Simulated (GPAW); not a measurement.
# Pb (C2/m) in GPAW: equation of state with LDA

Aim: the equation of state of Pb with LDA.

Program: GPAW 26.7.0. These are calculated values, not measurements. Logs are shortened: lines on timing, memory, paths and dates and some standing lists are left out, and cuts for length are marked. The log counts tension as positive stress, the text compression.

### 1 Starting point

The structure is monoclinic, space group C2/m (No. 12). Conventional cell: a = 6.077 Å, b = 3.501 Å, c = 6.452 Å, α = 90.00°, β = 109.14°, γ = 90.00°. Pb (site symmetry m) has 10 Pb at 3.34 to 3.51 Å as nearest neighbours.

This isn't the form of Pb at room conditions, which is fcc.

### 2 Equation of state, LDA

File run.py:

```python
from ase import Atoms
from ase.eos import EquationOfState
from ase.io import Trajectory
from ase.units import GPa
from gpaw import GPAW, PW

atoms = Atoms(['Pb', 'Pb'],
              cell=[[3.0386068135, -1.75031996, 0.0],
                    [3.0386068135, 1.75031996, 0.0],
                    [-2.1154626375, 0.0, 6.0952248674]],
              scaled_positions=[[0.90850841, 0.90850841, 0.7262922],
                                [0.09149159, 0.09149159, 0.2737078]],
              pbc=True)

traj = Trajectory('eos.traj', 'w')
volumes, energies = [], []
for x in [0.94, 0.96, 0.98, 1.0, 1.02, 1.04, 1.06]:
    a = atoms.copy()
    a.set_cell(atoms.cell * x**(1 / 3), scale_atoms=True)
    calc = GPAW(mode=PW(600),
                xc='LDA',
                kpts={'size': (6, 6, 3), 'gamma': True},
                occupations={'name': 'fermi-dirac', 'width': 0.05},
                nbands=24,
                convergence={'density': 1e-05, 'energy': 1e-05},
                maxiter=150,
                txt=f'eos-{x:.2f}.txt')
    a.calc = calc
    energies.append(a.get_potential_energy(force_consistent=True))
    volumes.append(a.get_volume())
    p = -a.get_stress()[:3].mean() / GPa
    calc.write(f'eos-{x:.2f}.gpw')
    traj.write(a)
    print(f'{x:.2f} {volumes[-1]:10.4f} A^3 {energies[-1]:14.6f} eV {p:9.3f} GPa', flush=True)

v0, e0, B = EquationOfState(volumes, energies, eos='birchmurnaghan').fit()
print(f'V0 = {v0:.4f} A^3, E0 = {e0:.6f} eV, B0 = {B / GPa:.2f} GPa')
```

Potentials or basis: the program's PAW data sets (release 1.2.1) made for this functional, pw.

The run is started by

```bash
$ OMP_NUM_THREADS=1 python run.py
```

What it wrote:

```text
__  _  _
 | _ |_)|_||  |
 |__||  | ||/\| - 26.7.0

Input parameters:
  mode=PW(ecut=600.0),
  convergence={'density': 1e-05, 'energy': 1e-05},
  kpts=MonkhorstPack(size=(6, 6, 3), gamma=True),
  maxiter=150,
  nbands=24,
  occupations=Occupations(name='fermi-dirac', width=0.05),
  xc=XC(name='LDA')

Diagonalizing LCAO Hamiltonian
Converting LCAO to pw mode

                Pb

       Pb

Atoms  # Å, Bohr magnetons
|   | symbol |         x |         y |        z |    initial magnetic moments |
|---|--------|-----------|-----------|----------|-----------------------------|
| 0 |     Pb |  3.903411 | -0.000000 | 4.336544 | ( 0.0000,  0.0000,  0.0000) |
| 1 |     Pb | -0.022535 |  0.000000 | 1.634254 | ( 0.0000,  0.0000,  0.0000) |

Unit cell  # Å
| periodic |         x |         y |        z |  lengths |     angles |
|----------|-----------|-----------|----------|----------|------------|
|      yes |  2.976577 | -1.714589 | 0.000000 | 3.435088 | 106.506081 |
|      yes |  2.976577 |  1.714589 | 0.000000 | 3.435088 | 106.506081 |
|      yes | -2.072278 |  0.000000 | 5.970798 | 6.320187 |  59.886219 |

Number of symmetries: 4
Symmetry operations  # r_c * U_cc + t_c -> r_c
|   | kind |            matrix            |
|---|------|------------------------------|
| 0 |  E   |  1, 0, 0,  0, 1, 0,  0, 0, 1 |
| 1 |  σ   |  0, 1, 0,  1, 0, 0,  0, 0, 1 |
| 2 |  C2  |  0,-1, 0, -1, 0, 0,  0, 0,-1 |
| 3 |  i   | -1, 0, 0,  0,-1, 0,  0, 0,-1 |

BZ-sampling:
  Number of BZ points: 108
  Number of IBZ points: 34

  Monkhorst-Pack size: [6, 6, 3]
  Monkhorst-Pack shift: [0.08333333333333333, 0.08333333333333333, 0.0]

K-points  # in reciprocal-cell coordinates
|     |                                coordinates |     weight |
|-----|--------------------------------------------|------------|
|   0 | (  0.00000000,   0.00000000,   0.00000000) | 0.00925926 |
|   1 | (  0.00000000,   0.00000000,   0.33333333) | 0.01851852 |
|   2 | (  0.16666667,  -0.16666667,   0.00000000) | 0.01851852 |
|   3 | (  0.16666667,  -0.16666667,   0.33333333) | 0.03703704 |
|   4 | (  0.16666667,   0.00000000,  -0.33333333) | 0.03703704 |
|   5 | (  0.16666667,   0.00000000,   0.00000000) | 0.03703704 |
|   6 | (  0.16666667,   0.00000000,   0.33333333) | 0.03703704 |
|   7 | (  0.16666667,   0.16666667,  -0.33333333) | 0.01851852 |
|   8 | (  0.16666667,   0.16666667,   0.00000000) | 0.01851852 |
|   9 | (  0.16666667,   0.16666667,   0.33333333) | 0.01851852 |
| ... |                                            |            |
|  33 | (  0.50000000,   0.50000000,   0.33333333) | 0.01851852 |

Plane wave coefficients: 2048
Cutoff: 600.0 eV

Spin-components: 1 (collinear spins)
Bands:           24
Projectors:      12
Spin-degeneracy: 2
Datatype:        complex128

Parallelization:
  kpt:    1
  domain: 1
  band:   1

Density:
  Valence electrons: 28.0
  Components: 1
  Grid points: [20 20 36]
  Charge: 0.0  # |e|

Potential:
  Grid points: [20 20 36]

species:
  Pb:
    name:    Lead
    Z:       82.0
    valence: 14
    core:    68
    charge:  0.0  # [|e|]
    compensation charges:
      type: gauss
      rc: 0.38  # [Å]
      lmax: 2
    cutoffs:
      filter: 2.36  # [Å]
      core: 2.43  # [Å]
    projectors
    | kind |    occ | energy [eV] | rcut [Å] |
    |------|--------|-------------|----------|
    |   6s |  2.000 |     -12.249 |    1.259 |
    |   6p |  2.000 |      -3.713 |    1.275 |
    |   5d | 10.000 |     -21.326 |    1.217 |
    |    s |        |      14.962 |    1.259 |
    |    p |        |      23.498 |    1.275 |
    |    d |        |       5.885 |    1.217 |

    Using partial waves for Pb as LCAO basis

Reference energy: -1133941.867262  # eV

eigensolver:
  PPCG
  Converge bands: occupied
  niter=2

density mixing:
  MSR1-Mixer
  Pratt-step length: 0.05
  Maximum mixing coefficient: 0.75
  Old densities: 10
  SVD Regularization: 0.005
  Good broyden scale: 1.0
  Trust region scale: 1.0
  Backstep threshold: 4.0
  History deletion threshold: 6.0
  Fourier metric: weight=20.0, sigma=0.015

occupation numbers:
  Fermi-Dirac:
    width: 0.0500  # eV

poisson solver:
  ecut: 4800.0  # eV

xc functional:
  name: None

convergence criteria:
- Maximum integral of absolute [dens]ity change: 1e-05 electrons / valence electron
- Maximum [total energy] change in last 3 cyles: 1e-05 eV / valence electron
- Maximum integral of absolute [eigenst]ate change: 4e-08 eV^2 / valence electron
maximum number of iterations: 150

SCF iterations
|iter     | |      energy | eigst |  dens |
|---------|-|-------------|-------|-------|
|iter:   1| |   -8.896998 | -0.05 |       |
|iter:   2| |   -8.897121 | -2.10 | -1.77 |
|iter:   3| |   -8.863495 | -2.49 | -1.80 |
|iter:   4| |   -8.862639 | -3.46 | -2.28 |
|iter:   5| |   -8.862773 | -4.37 | -2.67 |
|iter:   6| |   -8.862718c| -5.15 | -3.32 |
|iter:   7| |   -8.862721c| -6.51 | -3.98 |
|iter:   8| |   -8.862721c| -7.22 | -4.46 |
|iter:   9| |   -8.862721c| -8.20c| -5.12c|

Converged in 9 steps
Energy contributions relative to reference atoms: (reference = -1133941.867262)

Energy contributions:
  Kinetic:          13.523711
  Coulomb:         -13.398392
  Zero:              0.004452
  External:          0.000000
  Xc:               -8.984957
  Entropy:          -0.015071
  Spinorbit:         0.000000
  ----------------------------
  Free energy:      -8.870257
  Extrapolated:     -8.862721

dipole moment: (0.000006, -0.000000, 0.000009)  # |e|*Ang

Fermi level: 7.179
Eigenvalues  # (at kpt = [0.000, 0.000, 0.000])
| band index |      eig [eV] | occ [0-2] |
|------------|---------------|-----------|
|          0 |        -9.934 |     2.000 |
|        ... |               |           |
|          5 |        -9.784 |     2.000 |
|          6 |        -9.630 |     2.000 |
|          7 |        -9.623 |     2.000 |
|          8 |        -9.577 |     2.000 |
|          9 |        -9.569 |     2.000 |
|         10 |        -4.725 |     2.000 |
[... 8 lines left out ...]
|         19 |        17.063 |     0.000 |
|         20 |        17.461 |     0.000 |
|        ... |               |           |
|         23 |        19.562 |     0.000 |

No gap
No difference between direct/indirect transitions

Stress tensor  # eV/Ang^3
|         x |        y |         z |
|-----------|----------|-----------|
|  0.012553 | 0.000000 | -0.000456 |
|  0.000000 | 0.007477 |  0.000000 |
| -0.000456 | 0.000000 | -0.003325 |

# Writing to eos-0.94.gpw (mode='')
```

It took 2.5 min on 1 thread of Arm Neoverse V2, shared host; peak memory 0.33 GiB.

What came out:

| Item | Value |
| --- | --- |
| Equilibrium volume | 29.93 Å³/atom (rough: see the caveat) |
| Bulk modulus at fixed shape and positions | 51 GPa (rough) |

Energy against volume, from the lowest point:
```csv
volume (Å³/atom),energy (meV/atom)
30.473,0.00
31.121,5.46
31.769,14.37
32.418,26.31
33.066,40.89
33.714,57.75
34.363,76.54
```

Caveat: the minimum lies near or beyond the end of the volumes run; the cell was scaled at fixed shape and fractional positions, which overstates the stiffness of a crystal with free parameters, most of all of layers and chains.
